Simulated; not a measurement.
A 5-atom cell of Mg3Sb2 started from a crystallographic database, relaxed with r2SCAN. The symmetry is P-3m1 (No. 164, trigonal); conventional cell a = 4.570 Å, c = 7.240 Å, 26.19 Å³ an atom. Around Mg lie 4 Sb at 2.82–2.93 Å; around Mg lie 6 Sb at 3.12 Å; around Sb lie 7 Mg at 2.82–3.12 Å.

The axes x, y and z are those of this cell:
```
CELL_PARAMETERS angstrom
4.56967 0.00000 0.00000
-2.28483 3.95745 0.00000
0.00000 0.00000 7.24000
ATOMIC_POSITIONS crystal
Mg 0.33333 0.66667 0.63366
Mg 0.66667 0.33333 0.36634
Mg 0.00000 0.00000 0.00000
Sb 0.33333 0.66667 0.22875
Sb 0.66667 0.33333 0.77125
```

Unstrained: The r2SCAN gap is indirect, 0.594 eV (Γ to k = (0, 0.419, 0.344)), below the direct gap of 1.774 eV at M. A second conduction valley, at K, lies only 7 meV higher, so their order isn't settled. HSE06 gives an indirect gap of 0.604 eV, from Γ to k = (0, 0.419, 0.344); the least direct gap is 1.771 eV at Γ. Meshes: r2SCAN 6×6×4, HSE06 6×6×2. Strains are changes of length per length, and xy shears are angles. After each strain the atoms were relaxed again with r2SCAN within the symmetry that the strain leaves, so tilts or polar shifts that break it weren't tested; points keep the names that they have in the unstrained zone. (Simulation; spin polarisation is off.)

Problem. Estimate what uniaxial +5.75 % along y, other directions held does to the gap.

Solution. r2SCAN: the gap goes from 0.594 to 0.288 eV (-0.306 eV); the edges go from Γ → (0, 0.419, 0.344) to Γ → (0.411, -0.003, -0.331). HSE06: the gap goes from 0.604 to 0.296 eV (-0.308 eV); the edges go from Γ → (0, 0.419, 0.344) to Γ → (0.411, -0.003, -0.331). The r2SCAN energy rises by 20.0 meV an atom.

Problem. Estimate what xy shear, engineering strain (angle) +4.86 % does to the gap.

Solution. r2SCAN: the gap goes from 0.594 to 0.419 eV (-0.175 eV); the edges go from Γ → (0, 0.419, 0.344) to Γ → (0.417, -0.419, 0.326). HSE06: the gap goes from 0.604 to 0.431 eV (-0.173 eV); the edges go from Γ → (0, 0.419, 0.344) to Γ → (0.417, -0.419, 0.326). The r2SCAN energy rises by 4.1 meV an atom.

Problem. Apply uniaxial -5.75 % along z, other directions held. How far does the gap move, against the unstrained cell?

Solution. r2SCAN: the gap goes from 0.594 to 0.176 eV (-0.418 eV); the edges go from Γ → (0, 0.419, 0.344) to Γ → M; with r2SCAN the top three valence levels at Γ, grouped 1+2 from the top over 418 meV, become 1+2 over 939 meV. HSE06: the gap goes from 0.604 to 0.229 eV (-0.375 eV); the edges go from Γ → (0, 0.419, 0.344) to Γ → M. The r2SCAN energy rises by 25.2 meV an atom.

No spin-orbit coupling is included; it can move band edges with weight on the heavy atoms by tenths of an eV.

Where an edge lies off the special points, it is a point of the mesh or the k point where a search put PBE's edge or least direct gap, reused for the other functionals, whose own edges may lie a little apart.

Coordinates of k points refer to the reciprocal vectors of the primitive cell of the runs.

The meshes of the hybrids are coarse, so their gaps aren't converged to the digits shown.

The splittings at Γ are without spin-orbit coupling, which regroups them where it is of like size or larger.

Wall time of the runs with 5 atoms in the input: r2SCAN single point (4 runs), 4.6 to 12 s each; HSE06 single point (4 runs), 75 s to 2.1 min each. They ran on 4 threads of Arm Neoverse V1. Launch command: `dft run input.yaml --threads 4 --pin off --max-ram 4608MiB --backend cpu --events-out ev --progress --plain --runs-dir out`. The times give a sense of scale, and aren't a controlled comparison. The hosts were shared, and the program was a development build.
